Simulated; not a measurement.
This script for a relaxation of cell and ions of W, space group Pm-3n with the DFT code, driven from Python holds a mistake.

The script, `vcrelax.py`:
```python
import dft as az
from ase import Atoms
from ase.data import atomic_numbers
from ase.io import write
from ase.neighborlist import neighbor_list
import numpy as np
import spglib

SETTINGS = {
    "ecut": 450,
    "kspacing": 0.26,
    "sigma": 0.05,
    "mixing_beta": 1.5,
    "max_scf": 80,
    "force_tol": 0.01,
}

def edges_and_angles(cell):
    cell = np.asarray(cell)
    a, b, c = np.linalg.norm(cell, axis=1)
    cosines = cell[1] @ cell[2] / (b * c), cell[0] @ cell[2] / (a * c), cell[0] @ cell[1] / (a * b)
    return (a, b, c, *np.degrees(np.arccos(cosines)))


def main() -> None:
    lattice = az.Lattice.of(
        (5.083, 0.0, 0.0),
        (0.0, 5.083, 0.0),
        (0.0, 0.0, 5.083),
    )
    sites = [
        ("W", (0.0, 0.0, 0.0)),
        ("W", (0.5, 0.5, 0.5)),
        ("W", (0.0, 0.5, 0.25)),
        ("W", (0.0, 0.5, 0.75)),
        ("W", (0.25, 0.0, 0.5)),
        ("W", (0.75, 0.0, 0.5)),
        ("W", (0.5, 0.75, 0.0)),
        ("W", (0.5, 0.25, 0.0)),
    ]
    structure = az.Crystal(lattice=lattice)
    for symbol, position in sites:
        structure = structure.atom(symbol, position)

    job = (
        structure.calculation()
        .functional(az.Functional.PBESOL)
        .basis(SETTINGS["ecut"])
        .kpoints(spacing=SETTINGS["kspacing"])
        .occupations(az.OccupationsMethod.FERMI_DIRAC, width=SETTINGS["sigma"])
        .mixing("anderson", beta=SETTINGS["mixing_beta"], ndim=2)
        .scf(max_iterations=SETTINGS["max_scf"])
        .relax(force_tolerance=SETTINGS["force_tol"], max_steps=30, cell=True)
    )
    steps = []


    def follow(event):
        if event["event"] != "relax_step":
            return
        row = event["data"]
        steps.append(row)
        print(f"step {row['step']:3d}  E = {row['lagrangian_ev']:.5f} eV  largest force component = {row['allowed_force_max_ev_ang']:.4f} eV/A  P = {row['pressure_gpa']:.3f} GPa")


    outcome = job.session().plan(threads=1).execute(on_event=follow)
    summary = outcome.report

    first, last = steps[0], steps[-1]
    symbols = [site.symbol for site in outcome.lattice.sites]
    print(f"energy gained {first['lagrangian_ev'] - last['lagrangian_ev']:.4f} eV in {len(steps) - 1} steps")
    for label, vectors in (("before", first["cell_ang"]), ("after", outcome.lattice.cell_ang)):
        print(label, "a b c (A) {:.4f} {:.4f} {:.4f}  angles {:.2f} {:.2f} {:.2f}".format(*edges_and_angles(vectors)), f" V = {abs(np.linalg.det(vectors)):.3f} A^3")
    print("final stress xx yy zz (GPa, compression positive):", np.round(np.diag(summary["stress_gpa"]), 3) + 0.0)

    relaxed = Atoms(symbols, positions=[site.position_ang for site in outcome.lattice.sites], cell=outcome.lattice.cell_ang, pbc=True)
    write("relaxed.vasp", relaxed, format="vasp")

    final = Atoms(symbols, positions=last["positions_ang"], cell=outcome.lattice.cell_ang, pbc=True)
    i, j, d = neighbor_list("ijd", final, 4.5)
    print("neighbours within 1.2 times the shortest distance of each atom (A)")
    for atom in range(len(final)):
        near = [m for m in np.argsort(d) if i[m] == atom]
        shell = [m for m in near if d[m] < 1.2 * d[near[0]]]
        print(f"{symbols[atom]}{atom} ({len(shell)}):", ", ".join(f"{symbols[j[m]]} {d[m]:.3f}" for m in shell))

    fractions = [site.position_frac for site in outcome.lattice.sites]
    numbers = [atomic_numbers[s] for s in symbols]
    for tolerance in (1e-3, 1e-2, 1e-1):
        print(f"space group at {tolerance} A:", spglib.get_spacegroup((outcome.lattice.cell_ang, fractions, numbers), symprec=tolerance))

    for key in ("converged", "n_iterations", "n_electrons", "n_kpoints", "n_pw", "n_symmetry_ops", "free_energy_ev", "fermi_energy_ev"):
        print(f"{key:18s} {summary[key]}")


if __name__ == "__main__":
    main()
```

Output of `python vcrelax.py`:
```text
Traceback (most recent call last):
  File "vcrelax.py", line 97, in <module>
    main()
    ~~~~^^
  File "vcrelax.py", line 66, in main
    outcome = job.session().plan(threads=1).execute(on_event=follow)
              ~~~~~~~~~~~^^
  ...
dft.RefusalError: invalid value for `scf.mixing.beta`: must be finite and in (0, 1]; got 1.5
```
(Library frames cut from the traceback.)

Find the fault and give the corrected script.

The fault: the mixing step is too large. The correction:

```diff
--- before
+++ after
@@ -12,3 +12,2 @@
     "sigma": 0.05,
-    "mixing_beta": 1.5,
     "max_scf": 80,
@@ -50,3 +49,2 @@
         .occupations(az.OccupationsMethod.FERMI_DIRAC, width=SETTINGS["sigma"])
-        .mixing("anderson", beta=SETTINGS["mixing_beta"], ndim=2)
         .scf(max_iterations=SETTINGS["max_scf"])
```

With that change:

```console
$ python vcrelax.py
step   1  E = -82051.67953 eV  largest force component = 0.0000 eV/A  P = -9.173 GPa
step   2  E = -82050.22801 eV  largest force component = 0.0000 eV/A  P = 42.700 GPa
step   3  E = -82051.79425 eV  largest force component = 0.0000 eV/A  P = -1.559 GPa
step   4  E = -82051.79750 eV  largest force component = 0.0000 eV/A  P = 0.006 GPa
step   5  E = -82051.79663 eV  largest force component = 0.0000 eV/A  P = 0.001 GPa
energy gained 0.1171 eV in 4 steps
before a b c (A) 5.0830 5.0830 5.0830  angles 90.00 90.00 90.00  V = 131.329 A^3
after a b c (A) 5.0311 5.0311 5.0311  angles 90.00 90.00 90.00  V = 127.349 A^3
final stress xx yy zz (GPa, compression positive): [0.001 0.001 0.001]
neighbours within 1.2 times the shortest distance of each atom (A)
W0 (12): W 2.812, W 2.812, W 2.812, W 2.812, W 2.812, W 2.812, W 2.812, W 2.812, W 2.812, W 2.812, W 2.812, W 2.812
W1 (12): W 2.812, W 2.812, W 2.812, W 2.812, W 2.812, W 2.812, W 2.812, W 2.812, W 2.812, W 2.812, W 2.812, W 2.812
W2 (6): W 2.516, W 2.516, W 2.812, W 2.812, W 2.812, W 2.812
W3 (6): W 2.516, W 2.516, W 2.812, W 2.812, W 2.812, W 2.812
W4 (6): W 2.516, W 2.516, W 2.812, W 2.812, W 2.812, W 2.812
W5 (6): W 2.516, W 2.516, W 2.812, W 2.812, W 2.812, W 2.812
W6 (6): W 2.516, W 2.516, W 2.812, W 2.812, W 2.812, W 2.812
W7 (6): W 2.516, W 2.516, W 2.812, W 2.812, W 2.812, W 2.812
space group at 0.001 A: Pm-3n (223)
space group at 0.01 A: Pm-3n (223)
space group at 0.1 A: Pm-3n (223)
converged          True
n_iterations       5
n_electrons        112.0
n_kpoints          10
n_pw               2777
n_symmetry_ops     48
free_energy_ev     -82051.79662950613
fermi_energy_ev    22.07494815288818
```

File `relaxed.vasp` afterwards:
```text
W
 1.0000000000000000
     5.0311246664377123    0.0000000000000000   -0.0000000000000000
     0.0000000000000000    5.0311246664377123    0.0000000000000000
     0.0000000000000000    0.0000000000000000    5.0311246664377123
 W
   8
Cartesian
 -0.0000000000000000  0.0000000000000000 -0.0000000000000000
  2.5155623332188561  2.5155623332188561  2.5155623332188561
  0.0000000000000000  2.5155623332188561  1.2577811666094281
  0.0000000000000000  2.5155623332188561  3.7733434998282842
  1.2577811666094281  0.0000000000000000  2.5155623332188561
  3.7733434998282842  0.0000000000000000  2.5155623332188561
  2.5155623332188561  3.7733434998282842 -0.0000000000000000
  2.5155623332188561  1.2577811666094281 -0.0000000000000000
```

Absolute energies stand on the zero of these potentials, so only differences at equal settings mean something. A total without «per atom» is that of the whole cell that was run. The run is spin-unpolarised. Forces vanish by symmetry, so the ions can't move, and the end may be a saddle. The mesh is modest for a metal, so energies can be off by several to tens of meV an atom and pressures by half a GPa or more; differences at equal mesh fare better. Only differences from the Fermi energy are physical; the zero of the scale is a convention. Energies along a relaxation are free energies. Rows at an unchanged volume are solved on a plane-wave basis chosen afresh for that cell, so the energy can jump there; the script counts such rows among its steps. Spin-orbit coupling, which matters for elements this heavy, is left out. This isn't the structure that W takes at ambient conditions. The whole script took 21 s on 1 thread of Arm Neoverse V2, with other jobs on the host, peak memory 0.53 GiB.
